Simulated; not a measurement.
# CsGeBr3 (R3m) under strain

CsGeBr3 (R3m) from a database structure, relaxed with r2SCAN. It is trigonal, R3m (No. 160); a = 7.957 Å, c = 10.178 Å in the conventional setting, 37.20 Å³ an atom. Cs has 12 Br at 3.98–4.14 Å; Ge has 6 Br at 2.53–3.20 Å; Br has 2 Ge at 2.53–3.20 Å and 4 Cs at 3.98–4.14 Å.

The axes x, y and z are those of this cell:
```
CELL_PARAMETERS angstrom
4.09695 -3.97862 0.00848
4.09695 3.97862 0.00848
-0.24534 0.00000 5.70563
ATOMIC_POSITIONS crystal
Cs 0.89464 0.89464 0.60393
Ge 0.36836 0.36836 0.13022
Br 0.39872 0.39872 0.57320
Br 0.39870 0.92538 0.09987
Br 0.92538 0.39870 0.09987
```

Unstrained: PBE gives a direct gap of 1.370 eV at T. With r2SCAN the gap is 1.664 eV and direct, at T. The HSE06 gap is direct at T: 2.002 eV. Meshes: PBE 4×4×4, r2SCAN 4×4×4, HSE06 4×4×4. Strains are changes of length per length, and xy shears are angles. After each strain the atoms were relaxed again with r2SCAN in this cell and within any symmetry left, so distortions that break it or need a larger cell weren't tested; points keep the names that they have in the unstrained zone. Calculated for a static, non-magnetic cell.

Changes of the least gap in eV (an overlap counts as a negative gap):
```tsv
strain	volume change (%)	space group	PBE	r2SCAN	HSE06	energy rise, r2SCAN (meV/atom)
biaxial +4.47 % in x and y, z held	+9.1	Cm	+0.417	+0.437	+0.472	11.5
isotropic +0.45 % on every length	+1.4	R3m	+0.071	+0.076	+0.081	0.2
xy shear, engineering strain (angle) -0.85 %	0.0	P1	-0.001	-0.002	-0.001	0.1
```

Biaxial +4.47 % in x and y, z held. HSE06: the gap goes from 2.002 to 2.474 eV (+0.472 eV). Stress change with r2SCAN, compression positive: xx -0.93, yy -0.97, zz -0.21, xz -0.05 GPa.

Isotropic +0.45 % on every length. HSE06: the gap goes from 2.002 to 2.083 eV (+0.081 eV). Stress change with r2SCAN, compression positive: xx -0.14, yy -0.15, zz -0.15 GPa. For HSE06, dE_g/d ln V = 6.0 eV over this step.

Xy shear, engineering strain (angle) -0.85 %. HSE06: the gap goes from 2.002 to 2.001 eV (-0.001 eV). Stress change with r2SCAN, compression positive: xx 0.00, yy 0.00, zz 0.00, xy +0.11 GPa.

The runs are scalar-relativistic, without spin-orbit coupling.

The meshes of the hybrids are coarse, so their gaps aren't converged to the digits shown.

Wall times with 5 atoms in the input: PBE single point (4 runs), 1.6 to 2.7 s each; r2SCAN single point (4 runs), 3.6 to 6.4 s each; HSE06 single point (4 runs), 1.9 to 3.3 min each. They ran on 4 threads of AMD EPYC 9R45 (Zen 5). Launch command: `dft run input.yaml --threads 4 --pin off --max-ram 4608MiB --backend cpu --events-out ev --progress --plain --runs-dir out`. Each time covers all that its run computed. The hosts were shared, and the program was a development build.
